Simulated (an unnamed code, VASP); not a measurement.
# Si54C53O (O_C) in two plane-wave programs

One calculation is typed for both programs; each brings its own data sets. How far apart do they land? The cell is taken from a series of runs on this material, whose earlier steps may have relaxed, scaled, displaced or heated it; both programs get it as it stands.

Program: the unnamed code. Level of theory: plane waves, with VASP 6.6.1 beside it; r2SCAN. Results are calculated unless marked as measured.

### 1. The structure

The cell holds 108 atoms: 54 Si, 53 C and 1 O. Cell: a = 9.236 Å, b = 9.236 Å, c = 15.108 Å, α = 90.0°, β = 90.0°, γ = 120.0°. It derives from SiC (SiC (P6_3mc)). Nearest the centre at fractional (0.556, 0.444, 0.542): O108 at 0.02 Å, Si47 at 1.99 Å, Si29 at 2.00 Å, Si53 at 2.01 Å, Si27 at 2.03 Å, C77 at 3.06 Å, C59 at 3.06 Å, C100 at 3.06 Å.

### 2. VASP: single point, r2SCAN

With cell and atoms fixed, the geometry can't cause a difference; cores, projectors, grids and the points listed under the comparison can.

Lines of VASP's logs that name or quote its potential files are left out.

INCAR reads:

```
SYSTEM = Si54C53O
PREC = Accurate
ENCUT = 580
EDIFF = 1E-06
NELM = 120
ISMEAR = -1
SIGMA = 0.01
LREAL = Auto
ALGO = Normal
METAGGA = R2SCAN
LASPH = .TRUE.
NBANDS = 296
LORBIT = 11
LWAVE = .FALSE.
LCHARG = .FALSE.
ISIF = 2
ISYM = 0
GGA_COMPAT = .FALSE.
EFERMI = MIDGAP
LMIXTAU = .TRUE.
KPAR = 4
```

POSCAR reads:

```
Si54C53O
1.0
    9.2359949282      0.0000000000      0.0000000000
   -4.6179974641      7.9986062370      0.0000000000
    0.0000000000      0.0000000000     15.1078644027
Si C O
54 53 1
Direct
    0.1112977259      0.2220415978      0.8338242153
    0.2215851818      0.1105875284      0.3319443189
    0.2209091992      0.1110802950      0.6674628823
[... 1 atom line left out ...]
    0.9991428003      0.0015744670      0.4987648788
[... 2 atom lines left out ...]
    0.2216742707      0.4464547319      0.3319547125
    0.2209854056      0.4437463322      0.6674237214
[... 1 atom line left out ...]
    0.9991736661      0.3330279291      0.4987990476
[... 5 atom lines left out ...]
    0.0012570487      0.6682203623      0.4985818080
[... 1 atom line left out ...]
    0.4451173454      0.2223215489      0.8345660457
    0.5541288837      0.1106240135      0.3319616979
    0.5569050517      0.1111915691      0.6674153132
[... 1 atom line left out ...]
    0.3325342045      0.9995306922      0.4985766164
[... 1 atom line left out ...]
    0.4451457654      0.5556034917      0.8345721357
    0.5552662560      0.4453628379      0.3318367919
    0.5558749717      0.4449039148      0.6759663756
[... 1 atom line left out ...]
    0.3199146620      0.3273997330      0.4968276793
[... 2 atom lines left out ...]
    0.5542157171      0.7789696303      0.3319587200
    0.5569911373      0.7797717053      0.6674264032
[... 1 atom line left out ...]
    0.3326836781      0.6680959194      0.4985537133
[... 5 atom lines left out ...]
    0.6677195214      0.0015871798      0.4988031623
[... 1 atom line left out ...]
    0.7784240316      0.5556152205      0.8345732768
    0.8900133112      0.4465129524      0.3319584937
    0.8895653510      0.4438160159      0.6674172801
[... 1 atom line left out ...]
    0.6729954662      0.3278249224      0.4968192853
[... 2 atom lines left out ...]
    0.8900190403      0.7790191402      0.3319553328
    0.8896703012      0.7798186505      0.6674689074
[... 1 atom line left out ...]
    0.6732861662      0.6807352498      0.4968636804
[... 3 atom lines left out ...]
    0.1113835321      0.2223605656      0.7082799284
[... 1 atom line left out ...]
    0.2243424722      0.1129408820      0.5420388169
[... 5 atom lines left out ...]
    0.2244810572      0.4461646609      0.5420139223
[... 2 atom lines left out ...]
    0.9997977872      0.6679631964      0.3742965956
[... 5 atom lines left out ...]
    0.3326977777      0.0008710574      0.3742918351
    0.4449039816      0.2225629734      0.7069064266
[... 1 atom line left out ...]
    0.5546049617      0.1130702185      0.5420509566
[... 2 atom lines left out ...]
    0.3341139892      0.3350525987      0.3751925470
    0.4450049173      0.5557461315      0.7069077772
[... 3 atom lines left out ...]
    0.3327820449      0.6678951461      0.3742851728
[... 2 atom lines left out ...]
    0.5546584925      0.7763670354      0.5419981107
[... 3 atom lines left out ...]
    0.7782923149      0.2224229621      0.7082784454
[... 4 atom lines left out ...]
    0.6655841825      0.3351353427      0.3751879179
    0.7781964065      0.5558094312      0.7069126442
[... 1 atom line left out ...]
    0.8877860485      0.4461866322      0.5420485995
[... 2 atom lines left out ...]
    0.6655555065      0.6665202873      0.3752002970
    0.7783814140      0.8893484643      0.7082823460
[... 1 atom line left out ...]
    0.8878357868      0.7763996528      0.5420439160
[... 1 atom line left out ...]
    0.5554112034      0.4454688463      0.5402939650
```

KPOINTS reads:

```
Points of the shifted mesh
8
Reciprocal
 0.2500000000  0.2500000000  0.2500000000 1
 0.2500000000  0.2500000000  0.7500000000 1
 0.2500000000  0.7500000000  0.2500000000 1
 0.2500000000  0.7500000000  0.7500000000 1
 0.7500000000  0.2500000000  0.2500000000 1
 0.7500000000  0.2500000000  0.7500000000 1
 0.7500000000  0.7500000000  0.2500000000 1
 0.7500000000  0.7500000000  0.7500000000 1
```

Potentials, in the order of the species: Si, C and O (PBE family, release 64).

Command:

```
mpirun -np 8 vasp_std
```

Numbers of over 12 decimals in the logs are rounded to 6 here.

Log:

```text
[banner, memory and clock lines left out]
running    8 mpi-ranks, on    1 nodes
[...]
|                                                                             |
|           W    W    AA    RRRRR   N    N  II  N    N   GGGG   !!!           |
|           W    W   A  A   R    R  NN   N  II  NN   N  G    G  !!!           |
|           W    W  A    A  R    R  N N  N  II  N N  N  G       !!!           |
|           W WW W  AAAAAA  RRRRR   N  N N  II  N  N N  G  GGG   !            |
|           WW  WW  A    A  R   R   N   NN  II  N   NN  G    G                |
|           W    W  A    A  R    R  N    N  II  N    N   GGGG   !!!           |
|                                                                             |
|     For optimal performance we recommend to set                             |
|       NCORE = 2 up to number-of-cores-per-socket                            |
|     NCORE specifies how many cores store one orbital (NPAR=cpu/NCORE).      |
|     This setting can greatly improve the performance of VASP for DFT.       |
[...]
|               ----> ADVICE to this user running VASP <----                  |
|                                                                             |
|     You enforced a specific xc type in the INCAR file but a different       |
|     [... a line on the potential file left out ...]
|     I HOPE YOU KNOW WHAT YOU ARE DOING!                                     |
|                                                                             |

 LDA part: xc-table for (None), standard interpolation
 POSCAR, INCAR and KPOINTS ok, starting setup
[...]
entering main loop
       N       E                     dE             d eps       ncg     rms          rms(c)
DAV:   1     0.122724333717E+04    0.12272E+04   -0.21901E+05  4736   0.150E+03
DAV:   2    -0.103512083545E+04   -0.22624E+04   -0.21326E+04  5760   0.255E+02
DAV:   3    -0.119943202084E+04   -0.16431E+03   -0.16244E+03  5832   0.635E+01
DAV:   4    -0.120310209360E+04   -0.36701E+01   -0.36527E+01  5760   0.103E+01
[...]
DAV:  23    -0.103938090768E+04    0.11996E-04   -0.22875E-06  3936   0.435E-03    0.162E-02
DAV:  24    -0.103938093478E+04   -0.27097E-04   -0.20545E-05  5040   0.102E-02    0.814E-03
DAV:  25    -0.103938093486E+04   -0.85463E-07   -0.23047E-06  3776   0.351E-03
   1 F= -.10393809E+04 E0= -.10393809E+04  d E =-.103360E-04
```

Hardware: 8 MPI ranks of Intel Xeon 6975P-C (Granite Rapids), shared host.

From OUTCAR (step 2):

```text
  FREE ENERGIE OF THE ION-ELECTRON SYSTEM (eV)
  ---------------------------------------------------
  free  energy   TOTEN  =     -1039.3809348643 eV

  energy  without entropy=    -1039.3809245283  energy(sigma->0) =    -1039.38092970
```

The run ends at a pressure of -0.27 GPa, with forces up to 0.75 eV/Å.

### 3. The unnamed code: single point, r2SCAN

The unnamed code runs on its PAW soft_1 files.

The same cell, functional, mesh and smearing now go to the unnamed code.

input.yaml reads:

```yaml
crystal:
  checkpoint: "../qp2.relax.run"
  host: checkpoint
basis:
  ecutwfc: 500
  xc_grid: 2
hamiltonian:
  xc: r2scan
  pseudopotentials: { kind: paw, paw: { folder: soft_1 } }
kpoints:
  mp_grid: { grid: [2, 2, 2], shift: [0.5, 0.5, 0.5] }
scf:
  occupations: { method: fermi_dirac, width: 0.01 }
  max_iter: 80
output:
  forces: true
  eigenvalues: true
  charged_corrections: { defect_position: [0.555556, 0.444444, 0.541528] }
checkpoint:
  read: "../qp2.relax.run"
  write: "../qp2.point_neutral.run"
  compress: false
  write_wavefunctions: false
  write_every: 100000
```

Command:

```
dft run input.yaml --threads 4 --pin off --max-ram 15073MiB --backend cpu --events-out ev --progress --plain --runs-dir out
```

Log:

```text
checkpoint.read: the saved state was converged at a total charge of 2 e, and this run's is 0 e: a saved density that it takes is scaled to its electron count
crystal.checkpoint: the structure is that of <dir>, a `relax` run, at its step 8: its result, under r2scan at a charge of 2 e; 108 atoms read, 0 with a starting moment; this deck's charge is 0 e; crystal.structure_sha256 for this input is
Engine: dft, x86_64-unknown-linux-gnu
Pseudopotentials: kind: paw
Pseudopotential: Si, paw, valence charge 4, recommended cutoff 500 eV (meta_gga), soft_1/Si.paw
Pseudopotential: C, paw, valence charge 4, recommended cutoff 500 eV (meta_gga), soft_1/C.paw
Pseudopotential: O, paw, valence charge 6, recommended cutoff 500 eV (meta_gga), soft_1/O.paw
Functional definition: r2SCAN
  parameter k0 = 0.174
  parameter k1 = 0.065
  parameter a1 = 4.9479
  exchange = r2scan_x(k0 = k0, k1 = k1, a1 = a1)
  correlation = r2scan_c
Crystal: 108 atoms, lattice volume = 1116.095 Å³
Basis set: ecut = 500 eV, 28399 PW (Γ), exchange–correlation on 144×144×240 points (8 copies of the dense FFT grid, shifted against one another)
Bands: 325, of which v1, the nominal top of the filled ones, is band 217 counted from 1 (216 counted from 0)
Symmetry: 1 space group operations
Space group: P1 (ITA 1), of the structure as read, at distance tolerance 1.0e-4 Å
k-points: 4 of 8 (time reversal used)
Non-local potential: Si, projectors of the file, l = 0: 2, l = 1: 2, l = 2: 1
Non-local potential: C, projectors of the file, l = 0: 2, l = 1: 2, l = 2: 1
Non-local potential: O, projectors of the file, l = 0: 2, l = 1: 2, l = 2: 1
PAW form: soft (Blöchl's): semilocal exchange-correlation on the pseudo side does not see the compensation charge
PAW frozen core: Si, regenerated for the run's functional (the file was generated under x = pbe(κ = 0.804, μ = 0.219515), c = pbe(β = 0.066725))
PAW frozen core: C, regenerated for the run's functional (the file was generated under x = pbe(κ = 0.804, μ = 0.219515), c = pbe(β = 0.066725))
PAW frozen core: O, regenerated for the run's functional (the file was generated under x = pbe(κ = 0.804, μ = 0.219515), c = pbe(β = 0.066725))
PAW one-centre angular grid: Si, 302 points (default); XC on 160 Gauss nodes
PAW one-centre angular grid: C, 302 points (default); XC on 219 of its mesh's 2255 points in the sphere
PAW one-centre angular grid: O, 302 points (default); XC on 160 Gauss nodes
Initial density: read from a saved state, or passed on in memory by an earlier SCF of this step, an earlier step, the calling program or the single point that the run made first
Initial wavefunctions: pseudopotential atomic-orbital guess
Functional: x = r2scan, c = r2scan; τ floored in thin density (d = 2e-4 eV/Å³)
iter 1 solved again at ethr=4.99e-4 eV; its pass at ethr=3.10e-3 eV (dr2=2.16e0 eV) is discarded
SCF iter   1: F=—  HF=-48446.081251 eV  |F-HF|=—  |Δ(HF+E_count)|=         —  Δρ=5.09e-3  dr2=2.18e0  dr2_τ=8.59e-3  ethr=4.99e-4  ⟨swp⟩=5.0  Hψ=8469  notcnv=0
preconditioner: auto → Resta (q_TF=auto, 2.331 Å⁻¹)  ε∞=4.3  [insulator: Δε(μ)=0.589 eV  Ē_g=12.705 eV  σ=0.010 eV  W_gap=1.00  n_scr=244 (ndim 8)  ℏωp=23.1 eV  f_vac=0.000  D(μ)=0.00/eV (n_scr^D=0)  ε∞_Penn≈4.3]
SCF iter   2: F=—  HF=-48445.751516 eV  |F-HF|=—  |Δ(HF+E_count)|=   3.30e-1  Δρ=2.98e-3  dr2=1.67e-1  dr2_τ=4.49e-3  ethr=4.99e-4  ⟨swp⟩=7.0  Hψ=2361  notcnv=0  defer=2
SCF iter   3: F=—  HF=-48445.746902 eV  |F-HF|=—  |Δ(HF+E_count)|=   4.61e-3  Δρ=1.39e-3  dr2=2.36e-2  dr2_τ=6.96e-4  ethr=3.84e-5  ⟨swp⟩=2.5  Hψ=2408  notcnv=0  defer=400
SCF iter   4: F=—  HF=-48445.749980 eV  |F-HF|=—  |Δ(HF+E_count)|=   3.08e-3  Δρ=8.84e-4  dr2=8.75e-3  dr2_τ=8.82e-4  ethr=5.44e-6  ⟨swp⟩=3.0  Hψ=1831  notcnv=0  defer=108
automatic band count: iteration 4 solves 252 bands in place of 325: the levels show a gap, and the empty bands left out lie too high to hold charge; the band table lists the bands solved (type scf.n_extra_bands for more)
SCF iter   5: F=—  HF=-48445.748787 eV  |F-HF|=—  |Δ(HF+E_count)|=   1.19e-3  Δρ=1.53e-4  dr2=2.89e-4  dr2_τ=1.53e-5  ethr=2.02e-6  ⟨swp⟩=3.0  Hψ=1808  notcnv=0  defer=108
SCF iter   6: F=—  HF=-48445.748838 eV  |F-HF|=—  |Δ(HF+E_count)|=   5.14e-5  Δρ=6.26e-5  dr2=1.10e-4  dr2_τ=4.62e-6  ethr=6.66e-8  ⟨swp⟩=2.0  Hψ=1768  notcnv=0  defer=108
SCF iter   7: F=—  HF=-48445.748850 eV  |F-HF|=—  |Δ(HF+E_count)|=   1.16e-5  Δρ=1.50e-5  dr2=3.30e-6  dr2_τ=1.75e-7  ethr=2.53e-8  ⟨swp⟩=2.0  Hψ=1768  notcnv=0  defer=108
SCF iter   8: F=—  HF=-48445.748375 eV  |F-HF|=—  |Δ(HF+E_count)|=   4.75e-4  Δρ=4.61e-6  dr2=2.53e-7  dr2_τ=1.23e-8  ethr=7.61e-10  ⟨swp⟩=2.0  Hψ=1605  notcnv=0  defer=108
SCF iter   9: F=-48445.748375 eV  HF=-48445.748375 eV  |F-HF|=3.49e-9  |Δ(HF+E_count)|=   6.03e-8  Δρ=1.21e-6  dr2=1.74e-8  dr2_τ=1.48e-9  ethr=2.30e-11  ⟨swp⟩=12.0  Hψ=4697  notcnv=0
[...]
k-point 1: bands = [... 213 lower, 8.8827, 8.9454, 9.0826, 11.8620, 12.2149, 12.3765, 12.5414, 12.7096, ... 31 higher]
  k-point 2: bands = [... 213 lower, 9.0726, 9.1257, 9.2870, 11.6964, 12.1012, 12.4119, 12.6634, 12.7485, ... 31 higher]
  k-point 3: bands = [... 213 lower, 9.0752, 9.1144, 9.2863, 11.7119, 12.0499, 12.4317, 12.6721, 12.8061, ... 31 higher]
```

The job ended after 69 s (4 threads of Intel Xeon Platinum 8488C (Sapphire Rapids), shared host; peak memory 8 GiB).

### 4. Side by side

Known differences besides the potentials themselves: VASP keeps PBE cores, the unnamed code makes them for the functional; the cutoff is 500 eV in the unnamed code and 580 eV in VASP (PREC = Accurate, projectors in real space). Total energies have different zeros and are not compared.

Compared:

| quantity | unnamed code | VASP | difference |
| --- | --- | --- | --- |
| gap on the k mesh (eV) | 0.188 | 0.192 | -0.004 |

Forces on 10 of the 108 atoms, those with the largest forces and the largest differences (eV/Å; atoms numbered as in POSCAR):

| atom | unnamed code x, y, z | VASP x, y, z |
| --- | --- | --- |
| Si17 | -0.144, -0.107, 0.645 | -0.146, -0.110, 0.645 |
| Si19 | 0.031, 0.149, -0.735 | 0.033, 0.151, -0.732 |
| Si23 | 0.023, 0.181, 0.646 | 0.024, 0.184, 0.645 |
| Si25 | 0.204, -0.117, -0.714 | 0.204, -0.115, -0.711 |
| Si29 | 0.072, -0.038, 0.349 | 0.043, -0.054, 0.336 |
| Si35 | 0.193, -0.110, 0.632 | 0.195, -0.108, 0.631 |
| Si43 | -0.111, -0.099, -0.736 | -0.112, -0.102, -0.732 |
| Si47 | -0.031, 0.017, 0.382 | -0.003, 0.002, 0.370 |
| Si53 | 0.073, -0.040, 0.344 | 0.073, -0.008, 0.330 |
| C81 | -0.265, 0.154, 0.495 | -0.269, 0.156, 0.494 |

The forces differ by 4.3 meV/Å r.m.s., which is 2.1 % of the r.m.s. force of 0.202 eV/Å (both taken over all components). A gap on the mesh is an upper bound, since the band edges may lie between its points.

### 5. Results

* r.m.s. force difference (single point, r2SCAN): 2.1 % of the r.m.s. force

In words: The r.m.s. force difference is 2.1 % of the r.m.s. force (single point, r2SCAN), within the 3 % picked in this series as the mark of a large difference. Such differences can come from data sets, numerical settings and the points named under the comparisons, not from the functional's error against experiment.

[Lines on the potential files, build, host, timing and source positions are cut from VASP's logs without a mark.]

[Logs are printed without paths, hosts, clocks, repeated set-up lines and the standing remarks that a program may print on its own settings, such as how far it seeks lower states.]

[Hosts, paths, dates, database ids (printed as entryN), source tags and the programs' standing remarks are cut or masked in the printed files.]

[VASP runs that did not converge can be left out without a line of their own.]
